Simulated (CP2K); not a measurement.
Set up this calculation in CP2K 2026.2, as the native input.

| Property | Result |
| --- | --- |
| Task | band structure |
| Functional | LDA |
| Potentials or basis | GTH_POTENTIALS Pt GTH-PADE-q18, S GTH-PADE-q6; TZVP-MOLOPT-PBE-GTH basis |
| Density cutoff | 6123 eV |
| k mesh | 8 × 8 × 5 |
| Occupations | fermi-dirac, width 0.0259 eV |
| Spin | no spin polarisation |
| SCF solver | diagonalisation with k points |
| Quickstep method | GPW |
| EPS_DEFAULT | 1.0E-9 |
| EPS_SCF | 1.0E-6 |
| MAX_SCF | 100 |
| SCF_GUESS | ATOMIC |
| k points reduced by the point group | yes |
| Mesh centred on Gamma | yes |
| CHOLESKY | OFF |
| EPS_EIGVAL | 1.0E-7 |
| MIXING METHOD | BROYDEN_MIXING |
| MIXING ALPHA | 0.4 |
| NBUFFER | 8 |
| NGRIDS | 4 |
| Basis sets | Pt TZVP-MOLOPT-PBE-GTH-q18, S TZVP-MOLOPT-PBE-GTH-q6 |
| Potentials | Pt GTH-PADE-q18 of GTH_POTENTIALS, S GTH-PADE-q6 of GTH_POTENTIALS |
| ADDED_MOS | [20] |
| Points a segment of the path (NPOINTS) | 10 |
| Bands added on the path | 6 |
| MPI ranks | 2 |
| REL_CUTOFF (Ry) | 60 Ry |
| MIXING BETA (1/bohr) | 1.5 1/bohr |
| CUTOFF of the grids | 450 Ry |

The system is PtS.

```
Pt S
1.0
     3.49446    0.00000    0.00000
     0.00000    3.49446    0.00000
     0.00000    0.00000    6.11629
Pt S
2 2
Direct
  0.00000 0.50000 0.00000
  0.50000 0.00000 0.50000
  0.00000 0.00000 0.25000
  0.00000 0.00000 0.75000
```

The cell comes from a database or a generator and needn't be the stable form of this composition.

These files were run (other wordings do the same):

pts_bands.inp

```
&GLOBAL
  PROJECT pts_bands
  RUN_TYPE ENERGY_FORCE
  PRINT_LEVEL LOW
&END GLOBAL
&FORCE_EVAL
  METHOD QS
  STRESS_TENSOR ANALYTICAL
  &DFT
    BASIS_SET_FILE_NAME BASIS_MOLOPT_UZH
    POTENTIAL_FILE_NAME GTH_POTENTIALS
    &MGRID
      CUTOFF 450
      REL_CUTOFF 60
      NGRIDS 4
    &END MGRID
    &QS
      METHOD GPW
      EPS_DEFAULT 1.0E-9
    &END QS
    &KPOINTS
      SCHEME MONKHORST-PACK 8 8 5
      GAMMA_CENTERED T
      SYMMETRY T
      SYMMETRY_BACKEND SPGLIB
    &END KPOINTS
    &SCF
      SCF_GUESS ATOMIC
      EPS_SCF 1.0E-6
      MAX_SCF 100
      ADDED_MOS 20
      CHOLESKY OFF
      EPS_EIGVAL 1.0E-7
      &DIAGONALIZATION ON
        ALGORITHM STANDARD
      &END DIAGONALIZATION
      &MIXING ON
        METHOD BROYDEN_MIXING
        ALPHA 0.4
        BETA 1.5
        NBUFFER 8
      &END MIXING
      &SMEAR ON
        METHOD FERMI_DIRAC
        ELECTRONIC_TEMPERATURE [K] 300.557
      &END SMEAR
    &END SCF
    &XC
      &XC_FUNCTIONAL
        &LDA_X
        &END LDA_X
        &LDA_C_PW
        &END LDA_C_PW
      &END XC_FUNCTIONAL
    &END XC
    &PRINT
      &KPOINTS ON
      &END KPOINTS
      &MULLIKEN ON
      &END MULLIKEN
      &MO ON
        ENERGIES T
        OCCUPATION_NUMBERS T
        &EACH
          QS_SCF 0
        &END EACH
        ADD_LAST NUMERIC
      &END MO
      &BAND_STRUCTURE
        FILE_NAME bands.bs
        ADDED_MOS 6
        &KPOINT_SET
          UNITS B_VECTOR
          NPOINTS 10
          SPECIAL_POINT GAMMA 0.00000000 0.00000000 0.00000000
          SPECIAL_POINT X 0.00000000 0.50000000 0.00000000
          SPECIAL_POINT M 0.50000000 0.50000000 0.00000000
          SPECIAL_POINT GAMMA 0.00000000 0.00000000 0.00000000
          SPECIAL_POINT Z 0.00000000 0.00000000 0.50000000
          SPECIAL_POINT R 0.00000000 0.50000000 0.50000000
          SPECIAL_POINT A 0.50000000 0.50000000 0.50000000
          SPECIAL_POINT Z 0.00000000 0.00000000 0.50000000
        &END KPOINT_SET
        &KPOINT_SET
          UNITS B_VECTOR
          NPOINTS 10
          SPECIAL_POINT X 0.00000000 0.50000000 0.00000000
          SPECIAL_POINT R 0.00000000 0.50000000 0.50000000
        &END KPOINT_SET
        &KPOINT_SET
          UNITS B_VECTOR
          NPOINTS 10
          SPECIAL_POINT M 0.50000000 0.50000000 0.00000000
          SPECIAL_POINT A 0.50000000 0.50000000 0.50000000
        &END KPOINT_SET
      &END BAND_STRUCTURE
    &END PRINT
  &END DFT
  &SUBSYS
    &CELL
      A 3.4944617300 0.0000000000 0.0000000000
      B 0.0000000000 3.4944617300 0.0000000000
      C 0.0000000000 0.0000000000 6.1162938900
      PERIODIC XYZ
    &END CELL
    &COORD
      Pt  0.0000000000 1.7472308650 0.0000000000
      Pt  1.7472308650 0.0000000000 3.0581469450
      S   0.0000000000 0.0000000000 1.5290734725
      S   0.0000000000 0.0000000000 4.5872204175
    &END COORD
    &KIND Pt
      BASIS_SET TZVP-MOLOPT-PBE-GTH-q18
      POTENTIAL GTH-PADE-q18
    &END KIND
    &KIND S
      BASIS_SET TZVP-MOLOPT-PBE-GTH-q6
      POTENTIAL GTH-PADE-q6
    &END KIND
    &PRINT
      &ATOMIC_COORDINATES ON
      &END ATOMIC_COORDINATES
      &CELL ON
      &END CELL
    &END PRINT
  &END SUBSYS
  &PRINT
    &FORCES ON
    &END FORCES
    &STRESS_TENSOR ON
    &END STRESS_TENSOR
  &END PRINT
&END FORCE_EVAL
```

Potentials or basis: GTH_POTENTIALS Pt GTH-PADE-q18, S GTH-PADE-q6; TZVP-MOLOPT-PBE-GTH basis.

Launch:

```console
$ OMP_NUM_THREADS=1 mpirun -n 2 cp2k.psmp -i pts_bands.inp -o pts_bands.out
```

It gave:

| Item | Value |
| --- | --- |
| Pressure | -12.7 GPa |
| Band gap on the k mesh | 0.27 eV, direct |
| Band gap along the path | 0.27 eV, direct |
| Mulliken charges | Pt -0.43; S +0.43 e |

Caveat: Mulliken charges move with the basis; spin-orbit coupling is left out, which moves the levels of the heavy elements; the basis of atomic orbitals isn't converged, which shifts pressures, moduli and gaps.

It took 25 s on 2 MPI ranks on Intel(R) Xeon(R) Platinum 8488C (Sapphire Rapids), on a shared host.
